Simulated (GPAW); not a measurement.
Runs of GPAW 26.7.0 on AlRh. It takes space group Pm-3m (No. 221, cubic). Conventional cell: a = 2.977 Å, b = 2.977 Å, c = 2.977 Å, α = 90.00°, β = 90.00°, γ = 90.00°. Around Rh (site symmetry m-3m) lie 8 Al at 2.58 Å. Al (site symmetry m-3m) has 8 Rh at 2.58 Å as nearest neighbours. The cell comes from a database or a generator and needn't be the stable form of this composition.

```csv
task,level,potentials or basis,cell,band path,band points,gap on the mesh (eV),pressure (GPa),V0 of scaled cells (Å³/atom),B0 (GPa)
equation of state,PBEsol,"PAW data sets generated in the run's folder for this functional, pw",as given,-,-,-,-,(b),209
single point,PBEsol,"PAW data sets generated in the run's folder for this functional, pw","atoms moved at random, drawn with an rms of 0.05 Å",-,-,none,1.6,-,-
single point,PBEsol,"PAW data sets generated in the run's folder for this functional, pw",as given,-,-,none,0.7,-,-
equation of state,LDA,"the program's PAW data sets (release 1.2.1) made for this functional, pw",as given,-,-,-,-,12.92,222
band structure,PBEsol,"PAW data sets generated in the run's folder for this functional, pw",as given,"GXMGRX,MR",80,-,0.7,-,-
band structure,LDA,"the program's PAW data sets (release 1.2.1) made for this functional, pw",as given,"GXMGRX,MR",80,-,(a),-,-
```

Alike in all rows: no spin polarisation; k mesh 9 × 9 × 9; cutoff (eV) 600; smearing fermi-dirac 0.05 eV.

Question: Estimate the missing entries.

Answer: (a) -4.5; (b) 13.24.

A k mesh can miss the band edges, and the runs leave out spin-orbit coupling on Rh.

A gap of «none» marks a metal or a gap under the smearing width.

Wall times with 2 atoms in the input: LDA band structure, 30 s; PBEsol band structure, 33 s; PBEsol single point (2 runs), 18 s to 2.2 min each; LDA equation of state, 93 s; PBEsol equation of state, 99 s. They ran on one thread of Arm Neoverse V1. This isn't a like-for-like benchmark. The hosts were shared, so the times are rough.
